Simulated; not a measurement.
Method: DFT r2SCAN, scalar-relativistic, plane waves, PAW. All cells share a 500 eV cutoff and Γ-centred k meshes spaced at most 0.3 Å⁻¹ (0.19 for metals, 2π included).

Temperature and zero-point effects are left out. The comparison covers the computed candidates alone. The k mesh leaves about 4 meV/atom of noise in metals. Spin–orbit coupling is left out. No run is spin-polarised.

3 distinct structures were compared, and only named types are asked about.

Q: Which is lower for ZnSb, the rock salt or the caesium chloride structure, and by how much?

A: The rock salt structure, by 225 meV/atom. It takes 22.2 Å³/atom against 21.5.

Run times: 5 of the runs behind this (r2SCAN cell relaxation) needed 46 s to 5.3 min of wall time each (median 76 s), on 1 to 4 threads of Intel Xeon 6975P-C (Granite Rapids) or Intel Xeon Platinum 8488C (Sapphire Rapids), where recorded. Some shared hosts; development build.
